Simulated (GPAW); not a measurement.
The system is CoO.

```
Co O
1.0
     0.00000    2.13150    2.13150
     2.13150    0.00000    2.13150
     2.13150    2.13150    0.00000
Co O
1 1
Direct
  0.00000 0.00000 0.00000
  0.50000 0.50000 0.50000
```

| Item | Value |
| --- | --- |
| Program | GPAW 26.7.0 |
| Task | relaxation of cell and atoms |
| Functional | PBEsol |
| Dispersion | D3(BJ)+ATM |
| Potentials or basis | PAW data sets generated in the run's folder for this functional |
| Cutoff | 800 eV |
| Basis | pw |
| k mesh | 9 × 9 × 9 |
| Occupations | fermi-dirac, width 0.05 eV |
| Spin | collinear spin, ferromagnetic start |
| Starting moments | [2.0, 0.0] μB |

At the start: pressure -12.9 GPa; volume 9.68 Å³/atom.

Problem. How do energy, volume and symmetry change on relaxing?

Solution. Over 6 steps the energy falls by 4.4 meV/atom and the volume is 9.61 Å³/atom (-0.8 %); space group Fm-3m (No. 225, to 0.05 Å); moment 2.93 μB per cell.

Step by step:
```tsv
step	energy change (eV)	largest force (eV/Å)	pressure (GPa)	volume (Å³)
1	0.0000	0.0000	-12.92	19.37
2	0.0287	0.0000	16.41	19.05
3	-0.0087	0.0000	-2.29	19.22
4	-0.0084	0.0000	5.85	19.20
5	-0.0088	0.0000	-0.41	19.22
6	-0.0088	0.0000	-0.07	19.22
```

Final structure:
```
Co O
1.0
     0.00000    2.12595    2.12595
     2.12595    0.00000    2.12595
     2.12595    2.12595    0.00000
Co O
1 1
Cartesian
  0.0000 0.0000 0.0000
  2.1260 2.1260 2.1260
```

Caveat: each step starts from the last one's moments, so a moment once lost doesn't come back; the real-space grid changes only in steps as the cell moves; a cell with one magnetic atom can't hold antiferromagnetic order, which such compounds often take; pairwise dispersion overbinds metals, which lowers pressure and volume.

Run time: the GPAW run behind this (2 atoms in its input) needed 1.8 min on one thread of Arm Neoverse V2. The host was shared, so the time is rough.
